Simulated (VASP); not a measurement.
Here is a VASP 6.6.1 calculation.

Contents of POSCAR:

```
HPbBrO
1.0
    7.5047230000      0.0000000000      0.0000000000
    0.0000000000      4.1485500000      0.0000000000
    0.0000000000      0.0000000000     10.1790020000
H Pb Br O
4 4 4 4
Direct
    0.2980670000      0.2500000000      0.6141930000
    0.7980670000      0.2500000000      0.8858070000
    0.7019330000      0.7500000000      0.3858070000
    0.2019330000      0.7500000000      0.1141930000
    0.1955960000      0.2500000000      0.9158150000
    0.6955960000      0.2500000000      0.5841850000
    0.8044040000      0.7500000000      0.0841850000
    0.3044040000      0.7500000000      0.4158150000
    0.0543720000      0.7500000000      0.6798470000
    0.5543720000      0.7500000000      0.8201530000
    0.9456280000      0.2500000000      0.3201530000
    0.4456280000      0.2500000000      0.1798470000
    0.3776520000      0.2500000000      0.5383470000
    0.8776520000      0.2500000000      0.9616530000
    0.6223480000      0.7500000000      0.4616530000
    0.1223480000      0.7500000000      0.0383470000
```

INCAR.step1

```
ALGO = Normal
EDIFF = 1E-4
ENCUT = 520
GGA = PE
ISMEAR = -1
LASPH = True
LCHARG = False
LREAL = Auto
LWAVE = True
NBANDS = 70
NELM = 60
PREC = Accurate
SIGMA = 0.02
```

Contents of INCAR.step2:

```
ALGO = Normal
EDIFF = 1E-8
ENCUT = 520
ISIF = 2
ISMEAR = -1
ISTART = 1
LASPH = True
LCHARG = False
LEFG = True
LMIXTAU = True
LREAL = Auto
LWAVE = False
METAGGA = R2SCAN
NBANDS = 70
NELM = 60
PREC = Accurate
SIGMA = 0.02
```

File KPOINTS:

```
k-points
0
Gamma
  3 5 2
```

Potentials or basis: VASP PAW PBE potentials, release 64 (H, Pb_d, Br, O).

Launch:

```console
$ cat potpaw_PBE.64/H/POTCAR potpaw_PBE.64/Pb_d/POTCAR potpaw_PBE.64/Br/POTCAR potpaw_PBE.64/O/POTCAR > POTCAR
$ cp INCAR.step1 INCAR
$ mpirun -np 1 vasp_std > vasp.out
$ cp INCAR.step2 INCAR
$ mpirun -np 1 vasp_std > vasp.out
```

(1) Estimate the pressure.

(2) What does it give for the band gap on the k mesh?

## Answers

(1) -1.7 GPa.

(2) 3.58 eV, indirect (least direct gap 3.64 eV).

Caveat: the PAW data sets were made with another functional, which shifts forces and pressure a little; spin-orbit coupling is left out, which as a rule narrows the gap of such compounds by several tenths of an eV; an odd mesh through Γ misses points on the zone boundary, where band edges often lie.

The VASP run behind this (16 atoms in its input) took 14 min of wall time on one MPI rank of Intel Xeon Platinum 8488C (Sapphire Rapids). The host was shared with other jobs, which can slow a run.
